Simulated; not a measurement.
# Settings and field gradients in Li₈CeO₆

Cell: a Materials Project structure (computed, not necessarily an observed phase), taken as it stands.

Space group R-3:H (No. 148); a = 5.5673, c = 16.0345 Å, γ = 120.00°.

| site | Wyckoff | site symmetry | x | y | z |
| --- | --- | --- | --- | --- | --- |
| Li1 | 6c | 3. | 0.0000 | 0.0000 | 0.3549 |
| Li2 | 18f | 1 | 0.9613 | 0.3152 | 0.5425 |
| Ce | 3a | -3. | 0.0000 | 0.0000 | 0.0000 |
| O | 18f | 1 | 0.6611 | 0.9792 | 0.5808 |

One atom of each set is listed; the run and its k-mesh use a cell of 15 atoms with edges of 6.24, 6.24, 6.24 Å.

Reference run. Method: Kohn–Sham DFT, PBE, plane waves and PAW, scalar-relativistic, 420 eV cutoff, Γ-centred 4×4×4 k-points, Fermi–Dirac smearing 0.02 eV.

It gives V_zz (10²¹ V/m²) Ce -11.63 (η 0.00), O -1.64 (η 0.32), Li2 -0.12 (η 0.59), among others. Each of these runs changes the input as listed (caps on SCF iterations aside):

A. scf.max_iter: not typed → 1
B. kpoints.mp_grid.shift: not typed → [0.5, 0.5, 0.5]; hamiltonian.hubbard: not typed → {sites: [{species: Ce, l: f, u_eff: 6.0}], double_counting: amf}

Task: Which of these changes matter for the gradients?

Result: 

| run | Ce V_zz (η) | O V_zz (η) | Li2 V_zz (η) | largest change of a gradient tensor, all atoms | note |
| --- | --- | --- | --- | --- | --- |
| A | – | – | – | – | not converged |
| B | -12.31 (0.00) | -1.30 (0.40) | -0.12 (0.60) | 0.69 | converged |

Run B moves a gradient tensor by up to 0.69, on Ce (V_zz from -11.63 to -12.31); against its own size the tensor moves most on O among sites above 0.3 (by 0.34, V_zz from -1.64 to -1.30). Run A holds a cap of too few SCF iterations.

Run B changes kpoints.mp_grid.shift, hamiltonian.hubbard together, so the table can't tell their shares apart.

On the reference run: Without spin–orbit coupling the gradients at and beside Ce can be off by some per cent, at some sites by more. With these PAW files V_zz is typically within 2 to 3 % of all-electron values, but misses above 10 % occur on Li.

Time and hardware: 3 timed runs behind this (inputs of 15 atoms; 1 unconverged or failed) lasted 3.5 to 12 s of wall time each, on one thread of Arm Neoverse V2. Launch command: `dft run input.yaml --threads 1 --pin off --max-ram 2560MiB --backend cpu --events-out ev --progress --plain --runs-dir out`. The hosts were shared, and the program was a development build.
